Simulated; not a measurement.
InBrO: where the heat goes in a short trajectory

These are results of DFT PBE+D3(BJ), scalar-relativistic, plane waves, PAW, not measurements. Cutoff 420 eV, shifted (0.5, 0.0, 0.0 steps) 2×1×1 k-points, Fermi–Dirac smearing of 0.1 eV. The mesh is coarse. No spin polarisation.

18 atoms start on the lattice sites below (V = 413.3 Å³, 1.04 times the source cell's; static pressure -2.01 GPa, largest force component 0.12 eV/Å) with velocities drawn for 1200 K; constant energy, at which the real crystal may have melted, fixed cell, 100 steps of 1 fs.

```
CELL_PARAMETERS angstrom
3.69560 4.13083 0.00000
-7.39121 4.13083 0.00000
0.00000 0.00000 9.02515
ATOMIC_POSITIONS crystal
In 0.83333 0.66667 0.88847
In 0.50000 0.00000 0.88847
In 0.16667 0.33333 0.88847
In 0.33333 0.66667 0.11153
In 0.00000 0.00000 0.11153
In 0.66667 0.33333 0.11153
Br 0.66667 0.83333 0.66877
Br 0.33333 0.16667 0.66877
Br 0.00000 0.50000 0.66877
Br 0.50000 0.50000 0.33123
Br 0.16667 0.83333 0.33123
Br 0.83333 0.16667 0.33123
O 0.66667 0.83333 0.03681
O 0.33333 0.16667 0.03681
O 0.00000 0.50000 0.03681
O 0.50000 0.50000 0.96319
O 0.16667 0.83333 0.96319
O 0.83333 0.16667 0.96319
```

```
t (fs) T (K) kinetic energy (meV/atom) potential energy over the first frame (meV/atom) P with the kinetic part (GPa)
   0.0   1200                      146.5                                               0.0                          -1.28
   7.0   1044                      127.4                                              19.1                          -0.67
  14.0    761                       92.9                                              53.7                           0.17
  21.0    643                       78.5                                              68.1                           0.69
  28.0    635                       77.5                                              69.1                           0.92
  35.0    580                       70.9                                              75.7                           1.17
  42.0    474                       57.9                                              88.7                           1.52
  49.0    392                       47.9                                              98.7                           1.89
  56.0    389                       47.4                                              99.1                           2.11
  63.0    437                       53.3                                              93.2                           2.14
  70.0    516                       63.0                                              83.5                           1.95
  77.0    599                       73.1                                              73.4                           1.62
  84.0    640                       78.1                                              68.4                           1.35
  91.0    647                       79.0                                              67.6                           1.14
  98.0    656                       80.1                                              66.5                           0.86
```

T counts 3N − 3 degrees of freedom. Means over every step of the second half, not only the rows shown: T = 543 K, kinetic energy 66.2 meV/atom, potential energy 80.3 meV/atom, P = 1.63 GPa.

Q: Does the potential energy follow equipartition for harmonic vibrations?

A: In a harmonic crystal each vibration holds as much potential as kinetic energy on average, here 66.2 meV/atom. The run has 80.3, a ratio of 1.21. That is near one, as for a crystal vibrating about its sites. At constant energy a start from the lattice sites hands about half of the kinetic energy to the potential, so T should settle near 600 K. So short a run gives a rough mean.

Q: Split the rise of pressure into the kinetic part and the rest. Can a thermal Grüneisen parameter be estimated?

A: The program counts the kinetic part as N k_B T/V = 0.33 GPa. The pressure lies 3.64 GPa over the static one in all, so the forces add 3.31 GPa. For a harmonic mode with ω ∝ V^(−γ) and an amplitude that scales with the cell, the forces add (2γ − 2/3)U/V, which needs no equipartition; when U equals the kinetic energy K, this and the kinetic part 2K/(3V) sum to the Mie–Grüneisen γE_th/V. With U = N × 80.3 meV, γ = 1/3 + V ΔP_forces/(2U) = 3.29, for harmonic vibrations a mean over the modes weighted by their potential energy, for uniform scaling of the cell (in a layered or otherwise anisotropic crystal this differs from γ under hydrostatic pressure). Most solids fall between 1 and 3, and tetrahedral, framework and layered ones often lower; anharmonic motion and pressure swings in a cell of 18 atoms make this value uncertain by tenths or more. The mean pressure differs by 0.8 GPa between the two halves of this window, worth 0.7 in γ, so slow motion isn't averaged out and the value is a rough guess.

Wall time of the runs with 18 atoms in the input: PBE+D3(BJ) single point, 1 s; PBE+D3(BJ) dynamics run, 71 s. They ran on 4 threads (processor not recorded). Launch command: `dft run input.yaml --threads 4 --pin off --max-ram 5120MiB --backend cpu --events-out ev --progress --plain --runs-dir out`. The times give a sense of scale, and aren't a controlled comparison. The program was a development build.
